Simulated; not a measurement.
Guessed and relaxed cells of CdTe

Recipe of this trial structure of CdTe: species swapped into a database cell of WC (P-6m2, No. 187), with Cd on the W sites and Te on the C sites. The dimensions are guesses.

POSCAR.start

```
Cd Te
1.0
     3.83115    0.00000    0.00000
    -1.91558    3.31788    0.00000
     0.00000    0.00000    3.72980
Cd Te
1 1
Direct
  0.00000 0.00000 0.00000
  0.66667 0.33333 0.50000
```

Method: DFT PBE, scalar-relativistic, plane waves, PAW. Cutoff 420 eV, Gaussian smearing, Γ-centred meshes. Cell and atoms relax first on a coarse mesh and then on a finer one. In between, the cell is made exact in the group found at 0.06 Å. In metals the finer mesh still leaves noise of several meV/atom or more. The steps can't lower the symmetry of their start. No spin polarisation.

POSCAR.end

```
Cd Te
1.0
     4.28752    0.00000    0.00000
    -2.14376    3.71310    0.00000
     0.00000    0.00000    3.74824
Cd Te
1 1
Cartesian
  0.0000 0.0000 0.0000
  2.1438 1.2377 1.8741
```

The symmetry stays P-6m2 (No. 187). The end has the tungsten carbide type. The volume per atom grows by 25.9 %, from 23.7 to 29.8 Å³. The shortest distance goes from 2.89 Å (Cd–Te) to 3.10 Å (Cd–Te). The ratio c/a of the conventional cell changes by a factor of 0.90. The energy falls by about 0.24 eV/atom (the start's value is from the coarse mesh).

```
Volume per atom                             : 29.84 Å³
Density                                     : 6.68 g/cm³
Formation energy                            : −0.13 eV/atom
Gap on the 18×18×16 mesh of the 2-atom cell : 0 eV (a metal)
```

The zero of energy is the elements' standard structures at the same level; no fitted shifts are applied.

The last run used Gaussian smearing of 0.10 eV. Spin–orbit coupling, which can matter for Te, is left out. The reference form of Te is held partly by dispersion forces, which this level lacks. A structure relaxed within its symmetry needn't be a true minimum. In all, the 3 runs took 7 min on 1 thread of Intel(R) Xeon(R) Processor @ 2.50GHz (Skylake/Cascade Lake), on a shared host. Another cell of CdTe relaxed alike, in F-43m (a cell as deposited in COD), lies 0.33 eV/atom lower, so this cell isn't the stable form at this level.
